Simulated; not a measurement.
## MoS2: what 5 defects on Mo sites do to their neighbours

Host: MoS2 (space group P6_3/mmc), a cell from the COD. Each run holds one defect in a supercell and relaxes the ions at the host's lattice; DFT with the program (plane waves and PAW, scalar-relativistic, PBE). Charged cells have a uniform background.

Question: How do the neighbours respond to each defect?

Answer: 

| defect | cell charge | atoms in the cell | neighbours in the host (Å) | after relaxing (Å) | change (%) | gap on the mesh (eV) | absolute moment (μB) |
| --- | --- | --- | --- | --- | --- | --- | --- |
| vacancy | -2 | 23 | 6 S at 2.41 | 2.35 | -2.2 | none | 0.0 |
| Al for Mo | -1 | 24 | 6 S at 2.41 | 2.37 | -1.4 | 0.1 | run without spin |
| Mn for Mo | -1 | 24 | 6 S at 2.41 | 2.32 | -3.5 | none | 2.6 |
| Ga for Mo | -1 | 54 | 6 S at 2.41 | 2.45 | +1.7 | none | run without spin |
| Ge for Mo | 0 | 54 | 6 S at 2.41 | 2.43 | +1.0 | none | run without spin |

The neighbours move outwards for Ga for Mo (-1) and Ge for Mo. They move inwards for vacancy (-2), Al for Mo (-1) and Mn for Mo (-1). The widest shell is that of Ga for Mo (-1) (+1.7 %), the tightest that of Mn for Mo (-1) (-3.5 %).

The perfect cells hold 24 to 54 atoms, so the defects feel their images, and rows with different cells compare less closely. No gap above 0.1 eV remains in the cells of vacancy (-2), Mn for Mo (-1), Ga for Mo (-1) and Ge for Mo, so the state there may be spread over the cell or only partly filled; the count of electrons, a small gap of the host in PBE or the small cell can cause that. The open d or f shell of Mn is treated in PBE without a Hubbard term. The atoms started on their sites, so minima off the site may be missed. Runs in which the defect rebuilt its surroundings (a neighbour moved by more than 0.75 Å, or the shell split) are left out, so the table shows the tamer cases.

Time and hardware: 5 timed runs behind this (inputs of 23 to 54 atoms) took 89 s to 7.5 min of wall time each (median 5.5 min), on 1 to 4 threads of various Arm Neoverse and Intel Xeon processors. Launch command of the longest: `dft run input.yaml --threads 1 --pin off --max-ram 3072MiB --backend cpu --events-out ev --progress --plain --runs-dir out`. The machines were shared, so the times are rough. The program was a development build.
